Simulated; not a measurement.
# SiO2 with indium replacing Si: Gradients around a point defect

Defect: indium replacing Si, cell charge -1, 54 atoms; a supercell of SiO2 (quartz type, P3_121) built from a structure deposited in the COD, with the ions relaxed around the defect (PBE).

Space group C2 (No. 5); a = 8.5144, b = 14.7474, c = 10.8182 Å.

```csv
site,Wyckoff,site symmetry,x,y,z
In,2b,2,0.5000,0.3139,0.5000
Si2,2a,2,0.5000,0.3233,0.0000
Si3,2b,2,0.5000,0.9868,0.5000
Si4,2a,2,0.5000,0.9936,0.0000
Si5,2b,2,0.5000,0.6557,0.5000
Si6,2a,2,0.5000,0.6495,0.0000
Si7,4c,1,0.7340,0.0900,0.3386
Si8,4c,1,0.7333,0.0926,0.8382
Si9,4c,1,0.7128,0.7528,0.3279
Si10,4c,1,0.7308,0.7562,0.8313
Si11,4c,1,0.2380,0.9245,0.3263
Si12,4c,1,0.2354,0.9239,0.8294
O19,4c,1,0.7966,0.0243,0.2272
O20,4c,1,0.7735,0.0288,0.7221
O21,4c,1,0.2691,0.1977,0.2036
O22,4c,1,0.2927,0.1909,0.7195
O23,4c,1,0.3110,0.8577,0.2180
O24,4c,1,0.2996,0.8583,0.7192
O25,4c,1,0.6376,0.9228,0.5574
O26,4c,1,0.6333,0.9290,0.0605
O27,4c,1,0.1405,0.0896,0.5482
O28,4c,1,0.1338,0.0822,0.0545
O29,4c,1,0.6706,0.2327,0.5608
O30,4c,1,0.6327,0.2591,0.0631
O31,4c,1,0.5680,0.0512,0.3898
O32,4c,1,0.5655,0.0610,0.8934
O33,4c,1,0.5411,0.7179,0.3785
O34,4c,1,0.5724,0.7143,0.8927
O35,4c,1,0.5643,0.3940,0.3591
O36,4c,1,0.5758,0.3871,0.8934
```

One atom of each set is listed; the run and its k-mesh use a cell of 54 atoms with edges of 8.51, 8.51, 10.82 Å.

The numbers come from a DFT calculation (PBE, plane waves and PAW, scalar-relativistic, 420 eV cutoff, Γ-centred 3×3×2 k-points, Fermi–Dirac smearing 0.01 eV, cell charge -1).

V_zz is the principal component of the electric field gradient with the largest magnitude, η = (V_xx − V_yy)/V_zz and C_Q = eQV_zz/h.

Moments used: Q(115In) = 772.0 mb; Q(17O) = -25.58 mb. A dash for C_Q marks nuclei without such a moment.

The last gradient column comes from a run on the pure host: its own cell of 9 atoms at the same lattice, PBE, 6×6×5 k-points, ions relaxed with PBE. Small differences can come from the two k-meshes.

(1) What gradients do the nuclei at and around the defect feel?

Answers

(1) The run is not spin-polarised.

```csv
site,atoms alike,distance (Å),to the next image (Å),V_zz (10²¹ V/m²),η,C_Q (MHz),V_zz (η) in the pure host
In,1,0.00,8.51,1.90,0.70,35.5,Si 0.63 (0.56)
O29,2,1.99,6.82,6.70,0.82,-4.14,9.34 (0.25)
O35,2,2.01,7.38,6.77,0.85,-4.18,9.34 (0.25)
Si9,2,3.20,6.41,-2.54,0.47,–,0.63 (0.56)
Si11,2,3.21,6.44,-2.89,0.27,–,0.63 (0.56)
O22,2,3.47,6.54,9.76,0.26,-6.04,9.34 (0.25)
O25,2,3.53,5.70,9.43,0.25,-5.83,9.34 (0.25)
O24,2,3.54,6.45,9.57,0.20,-5.92,9.34 (0.25)
O23,2,4.09,6.64,9.19,0.32,-5.68,9.34 (0.25)
O28,2,6.34,6.68,8.56,0.32,-5.29,9.34 (0.25)
Si6,1,7.30,7.30,-0.64,0.74,–,0.63 (0.56)
```

The nearest sites are listed, then the nearest (where missing) and the farthest of each element: 11 of 30 sites, with |V_zz| up to 9.93 on the others.

Against the pure host, among the host's own atoms, the gradient tensor moves most on O35 at 2.01 Å, by 3.04 along its most changed direction (V_zz from 9.34 to 6.77); on Si6, the farthest listed (7.30 Å), it moves by 0.76. On Si9, Si11 and Si6 the largest value lies along another axis than in the host, so the two V_zz can't be compared directly.

The impurity has 4 O at 1.99–2.01 Å.

The defect repeats with the cell of 54 atoms, so it feels its images. O28 and Si6 lie about as near to a second image as to the first, so V_zz and η there (zeros too) aren't those beside a lone defect. The relaxation keeps the site symmetry 2 of the start, so the impurity can move only along its axis; a start off the site could end lower. A uniform background compensates the cell's charge. Without spin–orbit coupling (the program notes it for In) the gradients can shift by some per cent, and by up to a factor of two, as the program warns. Where η is near 1 the sign of V_zz means little.

The relaxation (7 steps) took 15 min of wall time (15 min of CPU time) and 1.8 GiB at its peak, on 1 thread of Arm Neoverse V2 (aarch64; 8 cores open to the job, memory cap 3.0 GiB, no GPU), a shared host with a load of 0.3 a core.
